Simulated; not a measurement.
The system is SnAu5.

```xyz
6
Lattice="2.5460 1.4699 4.7777 -2.5460 1.4699 4.7777 0.0000 -2.9399 4.7777" Properties=species:S:1:pos:R:3 pbc="T T T"
Au   -1.6618    0.0000    7.1665
Au    0.8309    1.4391    7.1665
Au    0.8309   -1.4391    7.1665
Au    0.0000    0.0000    4.7399
Au    0.0000    0.0000    9.5931
Sn    0.0000    0.0000    0.0000
```

| Item | Value |
| --- | --- |
| Program | unnamed code |
| Task | single point |
| Functional | PBE |
| Potentials or basis | built-in PAW |
| Cutoff | 420 eV (not typed: the program's choice for these potentials) |
| k mesh | 6 × 6 × 6 |
| Occupations | fermi-dirac, width 0.05 eV |
| Spin | no spin polarisation |

On this cell: pressure 8.0 GPa; largest force 0.086 eV/Å; band gap on the k mesh none (metal or under the smearing width).

The same run follows on a disturbed copy (atoms moved at random, drawn with an rms of 0.05 Å):

```xyz
6
Lattice="2.5460 1.4699 4.7777 -2.5460 1.4699 4.7777 0.0000 -2.9399 4.7777" Properties=species:S:1:pos:R:3 pbc="T T T"
Au   -1.6652    0.0427    7.1787
Au    0.7896    1.4251    7.1248
Au    0.7665   -1.4549    7.1427
Au   -0.0563   -0.0056    4.7112
Au   -0.0443    0.0019    9.6321
Sn   -0.0031    0.0410    0.0244
```

Question: What does the disturbed cell give?

Answer: The energy (extrapolated to zero smearing) moves by +6.7 meV/atom; pressure 8.4 GPa; largest force 0.462 eV/Å; band gap on the k mesh none (metal or under the smearing width).

Forces on the atoms (eV/Å):
```
Au  -0.255 -0.253  0.014
Au   0.090  0.116  0.256
Au   0.200  0.149  0.315
Au   0.027  0.108 -0.054
Au   0.134  0.118 -0.186
Sn  -0.197 -0.238 -0.343
```

Stress tensor (GPa, compression positive):
```
8.78 0.22 0.08
0.22 8.81 0.03
0.08 0.03 7.58
```

Cost: of two timed runs behind this (PBE single point; inputs of 6 atoms), the shorter took 10 s of wall time and the longer 54 s, on 2 threads of Arm Neoverse V1. Launch command: `dft run input.yaml --threads 2 --pin off --max-ram 5120MiB --backend cpu --events-out ev --progress --plain --runs-dir out`. The hosts were shared, and the program was a development build.
